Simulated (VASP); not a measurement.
Wanted: the native input for a VASP 6.6.1 run.

```yaml
Task: single point
Functional: PBE
Potentials_or_basis: VASP PAW PBE potentials, release 64 (Cu, Cl)
Cutoff: 520 eV
k_mesh: 12 × 12 × 12
Occupations: gaussian, width 0.03 eV
Spin: no spin polarisation
Dipole_correction: no
Further_INCAR_settings: ALGO = Normal; EDIFF = 1e-06; NBANDS = 16
```

The structure of CuCl lies in POSCAR:

```
CuCl
1.0
    0.0000000000      2.4281031000      2.6836929000
    2.4281031000      0.0000000000      2.6836929000
    2.4281031000      2.4281031000      0.0000000000
Cu Cl
1 1
Direct
    0.0000000000      0.0000000000      0.0000000000
    0.5000000000      0.5000000000      0.5000000000
```

The cell comes from a database or a generator and needn't be the stable form of this composition.

The cell isn't the ideal one: strain -0.050 along x and y, +0.050 along z, atoms carried along.

One way to write it, as run:

INCAR

```
SYSTEM = CuCl
  ALGO = Normal
  EDIFF = 1E-6
  ENCUT = 520
  GGA = PE
  ISIF = 2
  ISMEAR = 0
  LASPH = .TRUE.
  LCHARG = .FALSE.
  LREAL = .FALSE.
  LWAVE = .FALSE.
  NBANDS = 16
  NELM = 100
  PREC = Accurate
  SIGMA = 0.03
```

KPOINTS

```
k-points
0
G
  12 12 12
  0 0 0
```

Potentials or basis: VASP PAW PBE potentials, release 64 (Cu, Cl).

The run is started by

```console
$ cat potpaw_PBE.64/Cu/POTCAR potpaw_PBE.64/Cl/POTCAR > POTCAR
$ mpirun -np 1 vasp_std > vasp.out
```

Results of the run:

```json
{
  "Pressure": "6.0 GPa",
  "Band gap on the k mesh": "0.33 eV, indirect (least direct gap 1.79 eV)"
}
```

It took 33 s on 1 thread of Intel(R) Xeon(R) 6975P-C (Granite Rapids), with other jobs on the host, peak memory 0.21 GiB.
